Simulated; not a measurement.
# Energy landscape near a BaGaSi structure

Level of theory: DFT PBEsol, scalar-relativistic, plane waves, PAW.

Settings: cutoff 420 eV, Γ-centred mesh 10×10×8 on the computed 3-atom cell, Gaussian smearing of 0.10 eV; no spin polarisation.

Reference cell:

```yaml
crystal:
  lattice:
    - [4.23780, 0.00000, 0.00000]
    - [-2.11890, 3.67004, 0.00000]
    - [0.00000, 0.00000, 5.18214]
  atoms:
    - { symbol: Ba, position: [0.00000, 0.00000, 0.00000] }
    - { symbol: Ga, position: [0.33333, 0.66667, 0.50000] }
    - { symbol: Si, position: [0.66667, 0.33333, 0.50000] }
```

Each variant moves atoms of this cell by the vectors given, if any (Å), and then applies a symmetric strain (tensor components, Cartesian axes). The reference cell isn't relaxed at this level. Energies are per atom at zero smearing, counted from the lowest variant. Pressure is positive in compression.

1. strain (xx yy zz yz xz xy, %) -2.27 -2.08 0.82 -1.11 -1.92 -0.17; moves: Ba1 (0.033, 0.019, 0.021); Ga2 (-0.044, -0.026, -0.065); Si3 (0.011, 0.006, 0.044)
2. strain (xx yy zz yz xz xy, %) -3.43 0.58 7.57 0.00 1.08 0.00; moves: Ba1 (0.000, -0.268, 0.000); Ga2 (0.000, 0.333, 0.000); Si3 (0.000, -0.065, 0.000)
3. strain (xx yy zz yz xz xy, %) 4.45 2.14 4.76 -2.00 0.34 0.91; moves: Ba1 (0.059, 0.030, 0.003); Ga2 (-0.037, 0.030, -0.002); Si3 (-0.022, -0.060, 0.000)

```
result  ΔE (meV/atom) P (GPa) largest force (eV/Å)
     A          368.0     1.15                  5.61
     B            0.0     0.59                  0.75
     C           80.4    -5.16                  0.78
```

Problem. Which variant gave which result?

Solution. A is 2, B is 1, C is 3.

Time and hardware: 3 timed runs behind this (PBEsol single point; inputs of 3 atoms) needed 18 to 38 s of wall time each, on one thread (processor not recorded). Launch command: `dft run input.yaml --threads 1 --pin off --max-ram 1331MiB --backend cpu --events-out ev --progress --plain --runs-dir out`. The program was a development build.
